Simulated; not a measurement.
Write the native input for the program that does the following.

```yaml
Task: density of states
Functional: BLYP
Potentials_or_basis: built-in PAW earlier set
Cutoff: "680 eV (not typed: the program's choice for these potentials)"
k_mesh: 8 × 8 × 8
Occupations: fermi-dirac, width 0.15 eV
Spin: no spin polarisation
```

LuP:

```
Lu P
1.0
     0.00000    2.76186    2.76186
     2.76186    0.00000    2.76186
     2.76186    2.76186    0.00000
Lu P
1 1
Direct
  0.00000 0.00000 0.00000
  0.50000 0.50000 0.50000
```

The cell comes from a database or a generator and needn't be the stable form of this composition.

The input as run:

input.yaml

```yaml
crystal:
  lattice:
    - [0.0, 2.7618574834, 2.7618574834]
    - [2.7618574834, 0.0, 2.7618574834]
    - [2.7618574834, 2.7618574834, 0.0]
  atoms:
    - { symbol: Lu, position: [0.0, 0.0, 0.0] }
    - { symbol: P, position: [0.5, 0.5, 0.5] }
hamiltonian:
  xc: blyp
  pseudopotentials: { kind: paw, source: dft }
kpoints:
  mp_grid: { grid: [8, 8, 8] }
scf:
  occupations: { method: fermi_dirac, width: 0.15 }
  n_extra_bands: 6
  algorithm: density_mixing
output:
  forces: true
  stress: true
  eigenvalues: true
  dos: { projected: false, de: 0.05, nscf_kmesh: { grid: [12, 12, 12] } }
```

Potentials or basis: built-in PAW earlier set.

Launch:

```console
$ dft run input.yaml --threads 1 --pin off --max-ram 2560MiB --backend cpu --events-out ev --progress --plain --runs-dir out
```

Results of the run:

* Pressure: 4.4 GPa
* Band gap on the k mesh: none (metal or under the smearing width)
* Density of states at the Fermi level: 0.17 states/eV per cell

Caveat: the PAW data sets come from PBE, with cores solved anew for the run's functional, which leaves a small shift of forces and pressure.

Wall time 6.9 s on 1 thread of Arm Neoverse V1, on a shared host, peak memory 0.42 GiB.
